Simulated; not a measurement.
# Pt under changes of volume

One of the cells (15.815 Å³/atom); the others are scaled copies at fixed shape and fractional positions:

```
Pt
1.0
     2.76067    0.00000    0.00000
    -1.38033    2.39081    0.00000
     0.00000    0.00000    4.79213
Pt
2
Cartesian
  0.0000 1.5939 1.1980
  1.3803 0.7969 3.5941
```

This isn't the form of Pt at room conditions, which is fcc.

- Program: an electronic-structure code
- Functional: r2SCAN
- Potentials or basis: all-electron LAPW, scalar-relativistic
- Cutoff: 273 eV (chosen from the basis error)
- Basis error allowed: 0.001 eV/atom
- k mesh: 11 × 11 × 6
- Occupations: fermi-dirac, width 0.05 eV
- Spin: no spin polarisation

```csv
volume (Å³/atom),energy over the lowest point (meV/atom),pressure (GPa)
14.866,17.54,10.9
15.182,2.82,4.4
15.498,0.00,-1.2
15.815,?,?
16.131,24.42,-10.5
16.447,49.21,-14.3
16.763,81.00,-17.6
```

What does the run at 15.815 Å³/atom give?

Energy over the lowest point 7.64 meV/atom; pressure -6.2 GPa.

Worked out: A Birch-Murnaghan fit of order 3 (a polynomial in V^(-2/3)) to the other rows has its minimum at 15.42 Å³/atom with B0 = V·E''(V) = 266 GPa and B' = 5.4 at fixed shape and positions, which overstates the stiffness. It gives 7.64 meV/atom at 15.815 Å³/atom, against the run's 7.64, and -dE/dV = -6.3 GPa, against -6.2.

Energies are extrapolated to zero smearing.

Time and hardware: 7 timed runs behind this (r2SCAN single point; inputs of 2 atoms) took 35 to 39 s of wall time each (median 38 s), on one thread of Arm Neoverse V2. Launch command: `dft run input.yaml --threads 1 --pin off --max-ram 3072MiB --backend cpu --events-out ev --progress --plain --runs-dir out`. The hosts were shared, and the program was a development build.
